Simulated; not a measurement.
Runs of the program on Pd. Symmetry: P6_3/mmc, No. 194, hexagonal system. The conventional cell has a = 2.784 Å, b = 2.784 Å, c = 4.629 Å, α = 90.00°, β = 90.00°, γ = 120.00°. Pd (site symmetry -6m2) has 12 Pd at 2.78 to 2.82 Å as nearest neighbours. This isn't the form of Pd at room conditions, which is fcc.

| task | level | cell | cutoff (eV) | points for each segment of the path | gap on the mesh (eV) | pressure (GPa) | relaxed volume (Å³/atom) |
| --- | --- | --- | --- | --- | --- | --- | --- |
| single point | r2SCAN0 | as given | 500 | - | none | -9.8 | - |
| single point | r2SCAN50 | as given | 500 | - | none | -10.9 | - |
| single point | r2SCANh | as given | 500 | - | none | -8.3 | - |
| single point | HF | as given | 420 | - | none | 10.8 | - |
| relaxation of cell and atoms | HSEsol | relaxed | 420 | - | none | 0.0 | 14.35 |
| relaxation of cell and atoms | HF | relaxed | 420 | - | none | 0.0 | (b) |
| band structure | HSEsol | as given | 420 | 4 | none | (a) | - |

Alike in all rows: potentials or basis built-in PAW; no spin polarisation; k mesh 6 × 6 × 3; smearing fermi-dirac 0.05 eV; the mesh is coarse, so values aren't converged.

Problem. Estimate the missing entries.

Solution. (a) -13.3; (b) 18.42.

Caveats: all runs use coarse meshes; the PAW data sets come from PBE, with cores solved anew for the run's functional, which leaves a small shift of forces and pressure; the thresholds are loose for stress (some runs); the plane-wave basis is chosen anew once the cell has moved, so the energies of steps on either side of that aren't comparable (some runs); the volume moved by over 15 % (some runs).

A k mesh can miss the band edges, and the runs leave out spin-orbit coupling on Pd.

A gap of «none» marks a metal or a gap under the smearing width.

Time and hardware: 7 timed runs behind this (inputs of 2 atoms) took 10 to 93 s of wall time each (median 26 s), on 2 threads of AMD EPYC 7R13 (Zen 3) or Intel Xeon Platinum 8259CL (Skylake/Cascade Lake), plus one NVIDIA H100 GPU for 6 of the runs. Of these: r2SCAN0 single point, 10 s on one NVIDIA H100 GPU, with 2 threads; HSEsol cell relaxation, 93 s on 2 threads. Each time covers all that its run computed. The hosts were shared, so the times are rough. The program was a development build.
